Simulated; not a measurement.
Crystal: LaTe.

```
La Te
1.0
     0.00000    3.21800    3.21800
     3.21800    0.00000    3.21800
     3.21800    3.21800    0.00000
La Te
1 1
Direct
  0.00000 0.00000 0.00000
  0.50000 0.50000 0.50000
```

* Program: an electronic-structure code
* Task: relaxation of cell and atoms
* Functional: PBE
* Potentials or basis: all-electron LAPW, scalar-relativistic
* Basis error allowed: 0.001 eV/atom
* k mesh: 7 × 7 × 7
* Occupations: fermi-dirac, width 0.05 eV
* Spin: no spin polarisation

At the start: volume 33.32 Å³/atom.

How do energy, volume and symmetry change on relaxing?

Over 4 steps the energy falls by 3.7 meV/atom and the volume is 34.19 Å³/atom (+2.6 %); space group Fm-3m (No. 225, to 0.05 Å).

The path:
| step | energy change (eV) | largest force (eV/Å) | volume (Å³) |
| --- | --- | --- | --- |
| 1 | 0.0000 | 0.0000 | 66.65 |
| 2 | -0.0038 | 0.0000 | 69.54 |
| 3 | -0.0073 | 0.0000 | 68.38 |
| 4 | -0.0073 | 0.0000 | 68.38 |

Final structure:
```xyz
2
Lattice="0.0000 3.2456 3.2456 3.2456 0.0000 3.2456 3.2456 3.2456 0.0000" Properties=species:S:1:pos:R:3 pbc="T T T"
La    0.0000    0.0000    0.0000
Te    3.2456    3.2456    3.2456
```

Timing: a run of the PBE cell relaxation behind this (2 atoms in its input) needed 9.9 s of wall time on 2 threads of Arm Neoverse V2, with a peak memory of 0.31 GiB. Command: `dft run input.yaml --threads 2 --pin off --max-ram 6144MiB --backend cpu --events-out ev --progress --plain --runs-dir out`. The host was shared, and the program was a development build.
